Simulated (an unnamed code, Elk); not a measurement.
Bands of LiH

```
Li H
1.0
     0.00000    2.03250    2.03250
     2.03250    0.00000    2.03250
     2.03250    2.03250    0.00000
Li H
1 1
Direct
  0.00000 0.00000 0.00000
  0.50000 0.50000 0.50000
```

Atom numbers follow the list: Li1, H2.

The cell is COD entry 1010896, as deposited and not checked against the literature; nothing was relaxed. It differs from other determinations.

The calculation used Elk 11.2.3 with local patches, DFT, TB-mBJ exchange potential with LDA correlation, all-electron APW+lo, Dirac cores, scalar-relativistic bands.

Sampling and basis: a Γ-centred 10×10×10 k mesh, Fermi–Dirac smearing of 0.0136 eV, R·Kmax = 8 on the mean sphere radius, lmax = 10, no spin polarisation; the unnamed code's LAPW agrees with Elk's plain run of this crystal within 0.15 eV in the gap (where the two part, Elk's levels and gaps are left out).

Points in fractions of the reciprocal vectors of this cell: Γ (0, 0, 0), X (0.5, 0, 0.5), U (0.625, 0.25, 0.625), K (0.375, 0.375, 0.75), L (0.5, 0.5, 0.5), W (0.5, 0.25, 0.75). The path joins them by straight lines in the order Γ–X–U–K–Γ–L–W–X; legs that retrace an earlier one aren't tabulated. Energies are in eV from the top of the valence band.

(1) Is there a gap, and where are the band edges?

(2) List the levels between -8 and 6 eV at the symmetry points.

(3) What is the character of the state at the top of the valence band on the path?

(4) What is the character of the state at the bottom of the conduction band on the path?

Answers

(1) 5.03 eV, direct at X (0.5, 0, 0.5).

(2) 
Γ: -4.56
X: 0.00, 5.03
U: -0.32
K: -0.32
L: -1.94
W: -0.13

(3) H s 57 % inside the spheres, with 40 % between them (or in higher l).

(4) Li p 18 %, H p 6 % inside the spheres, with 76 % between them (or in higher l).

Wall times with 2 atoms in the input: unnamed code, 3.8 s, on one thread (processor not recorded). Time covers all that its run computed. The unnamed code was a development build.
